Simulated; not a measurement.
# Ga2AsP: compression at zero temperature

An exercise on one series of results from a longer session: the logs are not shown, and one member is left open.

Program: an electronic-structure code. Level of theory: DFT PBEsol, scalar-relativistic, plane waves, PAW. These are calculated values, not measurements.

2 further runs of the same task are left out: 2 set aside as unsound or not needed.

## The structure to begin with

Symmetry: R3m, No. 160, trigonal system. The conventional cell has a = 3.922 Å, b = 3.922 Å, c = 19.226 Å, α = 90.00°, β = 90.00°, γ = 120.00°. Ga (site symmetry 3m) is surrounded by 3 P at 2.39 Å and 1 As at 2.45 Å. Ga (site symmetry 3m) has 1 P at 2.36 Å and 3 As at 2.42 Å as nearest neighbours. P (site symmetry 3m) has 4 Ga at 2.36 to 2.39 Å as nearest neighbours. As (site symmetry 3m) has 4 Ga at 2.42 to 2.45 Å as nearest neighbours.

Structure file:

```
Ga P As
1.0
     1.96108    1.13223    6.40863
    -1.96108    1.13223    6.40863
     0.00000   -2.26446    6.40863
Ga P As
2 1 1
Direct
  0.99750 0.99750 0.99750
  0.50258 0.50258 0.50258
  0.62511 0.62511 0.62511
  0.12481 0.12481 0.12481
```

It goes back to an entry of the Materials Project, which need not be the stable form.

This cell was relaxed beforehand with the same method: volume 21.34 Å³/atom, gap on the mesh 0.96 eV.

Set-up of the first run:

The input, input.yaml:

```yaml
crystal:
  lattice:
    - [1.9737144093, 1.1395245455, 6.4499164018]
    - [-1.9737144093, 1.1395245455, 6.4499164018]
    - [0.0, -2.2790490911, 6.4499164018]
  atoms:
    - { symbol: Ga, position: [0.9975033826, 0.9975033826, 0.9975033826] }
    - { symbol: Ga, position: [0.502578639, 0.502578639, 0.502578639] }
    - { symbol: P, position: [0.6251109483, 0.6251109483, 0.6251109483] }
    - { symbol: As, position: [0.1248070201, 0.1248070201, 0.1248070201] }
basis:
  ecutwfc: 420
kpoints:
  mp_grid: { grid: [12, 12, 12] }
hamiltonian:
  xc: pbesol
scf:
  occupations: { method: gaussian, width: 0.02 }
output:
  forces: true
  stress: true
  eigenvalues: true
relax:
  adjacent_minimum: "off"
  f_tol: 0.008
  max_steps: 50
  cell: { stress_tol: 0.08, p_target: -2.0 }
```

On the command line:

```sh
> dft run input.yaml --threads 1 --pin off --max-ram 2560MiB --backend cpu --events-out ev --progress --plain --runs-dir out
```

Steps of the session up to this table: -2 GPa; The gap over the whole zone at -2 GPa; Relaxing at 2 GPa; Band edges over the zone at 2 GPa; Relaxing at 5 GPa; Seeking the band edges at 5 GPa; 10 GPa; Seeking the band edges at 10 GPa; 20 GPa; The gap over the whole zone at 20 GPa; Relaxing at 40 GPa; Seeking the band edges at 40 GPa.

One table of the session follows, with a row left open; its other results are not shown here.

Lengths are those of the vectors of the cell that was run:

| P (GPa) | V (Å³/atom) | a (Å) | b (Å) | c (Å) | ΔH (eV/atom) |
| --- | --- | --- | --- | --- | --- |
| -2 | 21.95 | 6.860 | 6.860 | 6.860 | -0.270 |
| 0 | 21.34 | 6.797 | 6.797 | 6.797 | 0.000 |
| 2 | ? | ? | ? | ? | ? |
| 5 | 20.15 | 6.668 | 6.668 | 6.668 | 0.647 |
| 10 | 19.24 | 6.567 | 6.567 | 6.567 | 1.261 |
| 20 | 17.90 | 6.412 | 6.412 | 6.412 | 2.418 |
| 40 | 16.13 | 6.193 | 6.193 | 6.193 | 4.533 |

Q: Estimate the row for P (GPa) = 2 from the others.

Worked estimate for «V (Å³/atom)». A straight line through the neighbours (0, 21.34) and (5, 20.15) gives 21.34 + (20.15 − 21.34) × (2 − 0) / (5 − 0) = 20.86; a parabola fitted to 4 rows on both sides gives 20.83.

The run gave: V (Å³/atom): 20.82; a (Å): 6.742; b (Å): 6.742; c (Å): 6.742; ΔH (eV/atom): 0.263. In «V (Å³/atom)» the line misses by +0.04 and the parabola by +0.01.

ΔH is E + PV over the energy at zero pressure; a, b and c are the vectors of the computed cell.

Timing: 12 of the runs behind this (inputs of 4 atoms) took 42 s to 2.7 min of wall time each (median 79 s), on one thread of Intel Xeon Platinum 8488C (Sapphire Rapids). The hosts were shared, so the times are rough. The program was a development build.
